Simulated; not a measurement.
Structures of MoN2: which is lowest?

Plane-wave DFT with scalar-relativistic PAW potentials, cutoff 420 eV, Γ-centred meshes chosen by cell and gap, Gaussian smearing with energies taken to zero width. Every cell was relaxed (cell and atoms) in a run of its own, within the symmetry of its start. Functional: PBE.

Relaxed structures (starts from databases or built by putting these elements on another compound's sites):
A. P4/mbm, 6 atoms in the computed cell, a = 4.333 Å, c = 2.752 Å; sites (symmetry × multiplicity) Mo 4/m.. × 2, N m.2m × 4; start: database
B. P4/mmm, 3 atoms in the computed cell, a = 3.348 Å, c = 2.666 Å; sites (symmetry × multiplicity) Mo 4/mmm × 1, N mmm. × 2; start: built

Rank them by energy. Could pressure change the order?

```tsv
structure	group	E − E(lowest) (meV/atom)	V (Å³/atom)	gap on mesh (eV)
A	P4/mbm	0.0	8.61	0.00
B	P4/mmm	546	9.96	0.00
```

A is lowest, 546 meV/atom under B. The lowest is also the densest of these, so pressure wouldn't bring one of the others in at first order. Other structures may lie lower than all of these, and vibrations aren't counted.

Timing: of two timed runs behind this (PBE cell relaxation; inputs of 3 to 6 atoms), the shorter needed 22 s of wall time and the longer 38 s, on one thread of Intel Xeon 6975P-C (Granite Rapids). The hosts were shared, and the program was a development build.
